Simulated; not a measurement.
**Infrared modes and screening in TaNO (P2_1/c)**

Perturbation theory with PBEsol on the PBEsol cell, ground state and force constants on a 4×4×4 mesh. The values are computed, spin-unpolarised, and not measurements.

Space group P2_1/c (No. 14), monoclinic; a = 4.953 Å, b = 5.023 Å, c = 5.172 Å, β = 99.8° in the conventional setting, 10.57 Å³ an atom. Around Ta lie 3 O at 2.01–2.15 Å and 4 N at 2.05–2.15 Å; around N lie 4 Ta at 2.05–2.15 Å; around O lie 3 Ta at 2.01–2.15 Å.

```yaml
crystal:
  lattice:
    - [4.95303, 0.00000, -0.00239]
    - [0.00000, 5.02311, 0.00000]
    - [-0.88100, 0.00000, 5.09680]
  atoms:
    - { symbol: Ta, position: [0.29417, 0.04624, 0.21554] }
    - { symbol: Ta, position: [0.70583, 0.54624, 0.28446] }
    - { symbol: Ta, position: [0.70583, 0.95376, 0.78446] }
    - { symbol: Ta, position: [0.29417, 0.45376, 0.71554] }
    - { symbol: N, position: [0.44126, 0.75600, 0.48050] }
    - { symbol: N, position: [0.55874, 0.25600, 0.01950] }
    - { symbol: N, position: [0.55874, 0.24400, 0.51950] }
    - { symbol: N, position: [0.44126, 0.74400, 0.98050] }
    - { symbol: O, position: [0.06261, 0.32677, 0.34634] }
    - { symbol: O, position: [0.93739, 0.82677, 0.15366] }
    - { symbol: O, position: [0.93739, 0.67323, 0.65366] }
    - { symbol: O, position: [0.06261, 0.17323, 0.84634] }
```

Optical modes without the longitudinal term:

| ω (cm⁻¹) | degeneracy | IR intensity, summed over the level ((D/Å)²/amu) |
| --- | --- | --- |
| 131 | 1 | 0.00 |
| 144 | 1 | 0.00 |
| 144 | 1 | 0.00 |
| 161 | 1 | 0.02 |
| 174 | 1 | 0.00 |
| 186 | 1 | 0.00 |
| 193 | 1 | 3.51 |
| 253 | 1 | 0.00 |
| 258 | 1 | 17.21 |
| 258 | 1 | 0.00 |
| 266 | 1 | 32.44 |
| 269 | 1 | 3.10 |
| 363 | 1 | 0.00 |
| 376 | 1 | 69.08 |
| 414 | 1 | 0.00 |
| 425 | 1 | 31.01 |
| 429 | 1 | 0.00 |
| 430 | 1 | 117.57 |
| 445 | 1 | 43.30 |
| 488 | 1 | 99.22 |
| 497 | 1 | 0.00 |
| 499 | 1 | 0.00 |
| 505 | 1 | 8.90 |
| 511 | 1 | 0.00 |
| 548 | 1 | 71.62 |
| 616 | 1 | 1.90 |
| 647 | 1 | 0.00 |
| 678 | 1 | 0.00 |
| 728 | 1 | 0.00 |
| 747 | 1 | 0.00 |
| 753 | 1 | 7.66 |
| 814 | 1 | 4.31 |
| 828 | 1 | 0.00 |

All optical modes at Γ are real, from 131 to 828 cm⁻¹ without the longitudinal term; this says nothing of other wave vectors. The long-range field leaves the highest mode where it is. By the program's warning the force constants, and with them frequencies and ε⁰, aren't converged on this mesh. Of the real levels 15 are infrared active, the strongest at 430 cm⁻¹.

The clamped-ion dielectric constant comes out as a tensor with principal values 7.93, 8.88, 9.84. With the ions relaxed, ε⁰ is a tensor with principal values 20.2, 24.1, 34.3. Born charges, averaged over directions: Ta +6.40, N -3.49, O -2.91 e.

For comparison, on the r2SCAN cell the mean ε∞ is 7.90 with r2SCAN (ground state on 4×4×4; least gap 2.35 eV), 8.65 with PBE (ground state on 4×4×4; least gap 1.98 eV).

Spin-orbit coupling is left out, which matters wherever the heavy atoms make up the band edges.

Run times: 8 timed runs behind this took 4.2 to 75 s of wall time each (median 27 s), on 4 threads of AMD EPYC 9R45 (Zen 5). Among them: PBE band structure (12 atoms), 4.2 s; r2SCAN single point (12 atoms), 6.7 s; PBEsol relaxation (12 atoms), 26 s; PBE relaxation (12 atoms), 26 s; r2SCAN relaxation (12 atoms), 41 s; PBEsol phonon run, 51 s. Launch command: `dft run input.yaml --threads 4 --pin off --max-ram 7372MiB --backend cpu --events-out ev --progress --plain --runs-dir out`. The times give a sense of scale, and aren't a controlled comparison. The hosts were shared, and the program was a development build.
